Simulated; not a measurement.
## Two inputs for TiH8N2F6

Cell: a structure deposited in the COD, ions relaxed with PBE at fixed cell.

```cif
data_TiH8N2F6
_symmetry_space_group_name_H-M 'P-3m1'
_symmetry_Int_Tables_number 164
_cell_length_a 5.9200
_cell_length_b 5.9200
_cell_length_c 4.7020
_cell_angle_alpha 90.000
_cell_angle_beta 90.000
_cell_angle_gamma 120.000
loop_
_atom_site_label
_atom_site_type_symbol
_atom_site_symmetry_multiplicity
_atom_site_Wyckoff_symbol
_atom_site_fract_x
_atom_site_fract_y
_atom_site_fract_z
Ti Ti 1 a 0.0000 0.0000 0.0000
H2 H 2 d 0.6667 0.3333 0.9106
H4 H 6 i 0.7610 0.5220 0.6163
N N 2 d 0.6667 0.3333 0.6919
F F 6 i 0.3030 0.1515 0.2276
```

One atom of each set is listed.

Reference run. All values are calculated (DFT, PBE, plane waves and PAW, scalar-relativistic, 420 eV cutoff, Γ-centred 5×5×5 k-points, Fermi–Dirac smearing 0.02 eV), not measured.

(1) The input is changed as follows: `basis.ecutrho_ratio`: not typed → 1; `scf.max_iter`: not typed → 75. What happens to V_zz (10²¹ V/m²) and η?

Answers

(1) 

```csv
site,V_zz reference,η reference,V_zz changed,η changed
Ti,0.58,0.00,0.81,0.00
H2,3.12,0.00,3.11,0.00
H4,3.01,0.01,3.02,0.03
N,0.40,0.00,0.38,0.00
F,4.53,0.08,3.78,0.14
```

The largest change of V_zz is on F, from 4.53 to 3.78. In per cent, |V_zz| changes by +40 on Ti, 0 on H, -17 on F (all sites that start above 0.5). New warnings: cutoff below recommended. The changed input holds a density cutoff far too low, so its numbers aren't properties of the crystal.

On the reference run: The lattice is static: at room temperature ammonium may turn and average the couplings of its hydrogen. The entry's hydrogen positions were far off; the other atoms hardly move on relaxation.

Timing: of two timed runs behind this (inputs of 17 atoms), the shorter took 20 s of wall time and the longer 43 s, on one thread of Arm Neoverse V1. Launch command: `dft run input.yaml --threads 1 --pin off --max-ram 3072MiB --backend cpu --events-out ev --progress --plain --runs-dir out`. The hosts were shared, so the times are rough. The program was a development build.
